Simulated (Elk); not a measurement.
## SmZn: Kohn–Sham core eigenvalues

```
Sm Zn
1.0
     3.62200    0.00000    0.00000
     0.00000    3.62200    0.00000
     0.00000    0.00000    3.62200
Sm Zn
1 1
Direct
  0.00000 0.00000 0.00000
  0.50000 0.50000 0.50000
```

Atoms are numbered in the order listed.

The geometry is COD entry 1527550, unchecked; take it as a test cell.

Semilocal functionals without a Hubbard term describe localised f shells poorly; where the shell is localised, the real material differs.

Runs of this kind can end on a higher state of the open shell or of the magnetic order, so this needn't be the ground state of the method.

Method: Elk 11.2.3 with local patches, DFT, PBE, all-electron APW+lo, Dirac cores, scalar-relativistic bands.

Numerical set-up: a Γ-centred 9×9×9 k mesh, Fermi–Dirac smearing of 0.0272 eV, R·Kmax = 8 on the mean sphere radius, lmax = 10, spin-polarised from start moments Sm1 up, ending with a cell moment of 6.03 μB; no run of a second program bears this one out, and levels, gaps and moments can depend on Elk's basis and start.

Levels are Kohn–Sham eigenvalues in eV below the Fermi level. Cores are solved by the Dirac equation on point nuclei, without Breit or QED terms; the bands are scalar-relativistic. These are initial-state values: measured binding energies are usually larger (except deep s levels of the heaviest atoms), while splittings and shifts carry over better.

Sm1 (sphere radius 2.80 bohr, 60.13 e inside): 1s 46630.5, 2s 7613.2, 2p1/2 7215.5, 2p3/2 6612.6, 3s 1665.42, 3p1/2 1494.40, 3p3/2 1372.33, 3d3/2 1075.97, 3d5/2 1049.47, 4s 327.99, 4p1/2 262.41, 4p3/2 235.57, 4d3/2 127.69, 4d5/2 122.88

**Question.** List the core levels of Zn2.

**Answer.** 1s 9520.3, 2s 1154.94, 2p1/2 1016.72, 2p3/2 992.84, 3s 126.05.

**Question.** What are the spin–orbit splittings of the core shells of Sm1?

**Answer.** 2p 602.9 eV, 3p 122.1 eV, 3d 26.5 eV, 4p 26.8 eV, 4d 4.8 eV.

Run time: the Elk run behind this (2 atoms in its input) took 2.5 min on one thread (processor not recorded).
